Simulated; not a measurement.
Predict the output of the script below (the DFT code, driven from Python).

`sn3ge.cif`
```cif
data_Sn3Ge
_cell_length_a 5.245064
_cell_length_b 5.245064
_cell_length_c 5.245064
_cell_angle_alpha 60.00000
_cell_angle_beta 60.00000
_cell_angle_gamma 60.00000
_symmetry_space_group_name_H-M 'P 1'
_symmetry_Int_Tables_number 1
loop_
_symmetry_equiv_pos_as_xyz
'x, y, z'
loop_
_atom_site_label
_atom_site_type_symbol
_atom_site_fract_x
_atom_site_fract_y
_atom_site_fract_z
Sn1 Sn    0.250000    0.250000    0.250000
Sn2 Sn    0.750000    0.750000    0.750000
Sn3 Sn    0.500000    0.500000    0.500000
Ge4 Ge    0.000000    0.000000    0.000000
```

The script, `run_smear.py`:
```python
"""Smearing width test for Sn3Ge."""

import dft as az
from ase.io import read

KMESH = (6, 6, 6)


def main() -> None:
    atoms = read("sn3ge.cif")
    system = az.Crystal.from_ase(atoms)

    base = system.calculation()
    base = base.functional(az.Functional.PBESOL)
    base = base.kpoints(mesh=KMESH)

    rows = []
    for value in [0.5, 0.3, 0.2, 0.1]:
        r = base.occupations("cold", width=value).run().report
        rows.append((value, r["free_energy_ev"] / len(r["lattice"]["sites"]), r["n_iterations"], r["n_kpoints"]))

    print("  width (eV)   F/atom (eV)    iterations      k-points")
    for row in rows:
        print(f"{str(row[0]):>12s}  {row[1]:12.5f}  {row[2]:12d}  {row[3]:12d}")

    # differences from the last row
    for row in rows[:-1]:
        shift = 1000 * (row[1] - rows[-1][1])
        print(f"{row[0]}: {shift:+.2f} meV/atom" + ("  (within 1 meV)" if abs(shift) < 1 else ""))


if __name__ == "__main__":
    main()
```

```console
$ python run_smear.py
DeckWarning: basis.ecutwfc = 420 eV, auto-derived from the records' recommended cutoffs: set by Sn (normal level)
  width (eV)   F/atom (eV)    iterations      k-points
         0.5   -5525.58105             7            16
         0.3   -5525.58445             7            16
         0.2   -5525.58311             7            16
         0.1   -5525.58161             8            16
0.5: +0.57 meV/atom  (within 1 meV)
0.3: -2.84 meV/atom
0.2: -1.50 meV/atom
```
(Warnings from the package without file and line.)

Going from 0.1 to 0.5 eV changes F by +0.6 meV an atom. This scheme is built to cancel the term in the square of the width, so the shifts stay small and are partly the mesh's error.

Caveats:
- For a metal this k-point mesh is coarse: on a finer one energies can move by several to tens of meV an atom and pressures by half a GPa or more, differences at one mesh by less.
- The narrowest width needs the finest mesh, so the last row is no converged reference.
- The structure comes from a database of computed cells and needn't be a stable or known phase.
- Finished in 13 s on 1 thread of Arm Neoverse V2, on a shared host, peak memory 0.49 GiB.
